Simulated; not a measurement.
LiCl: equation of state with r2SCAN

The system is LiCl.

```
Cl Li
1.0
     0.00000    2.56477    2.56477
     2.56477    0.00000    2.56477
     2.56477    2.56477    0.00000
Cl Li
1 1
Direct
  0.50000 0.50000 0.50000
  0.00000 0.00000 0.00000
```

- Program: an electronic-structure code
- Task: equation of state
- Functional: r2SCAN
- Potentials or basis: all-electron LAPW, scalar-relativistic
- Basis error allowed: 0.001 eV/atom
- k mesh: 9 × 9 × 9
- Occupations: fermi-dirac, width 0.05 eV
- Spin: no spin polarisation

```json
{"Equilibrium volume": "16.70 Å³/atom", "Bulk modulus": "35 GPa", "Pressure derivative of the bulk modulus": "4.4"}
```

Energy against volume, from the lowest point:
| volume (Å³/atom) | energy (meV/atom) |
| --- | --- |
| 15.859 | 4.84 |
| 16.196 | 1.54 |
| 16.534 | 0.00 |
| 16.871 | 0.01 |
| 17.209 | 1.43 |
| 17.546 | 4.11 |
| 17.883 | 7.92 |

All runs of the series together: 20 s on 1 thread of Arm Neoverse V2, with other jobs on the host.
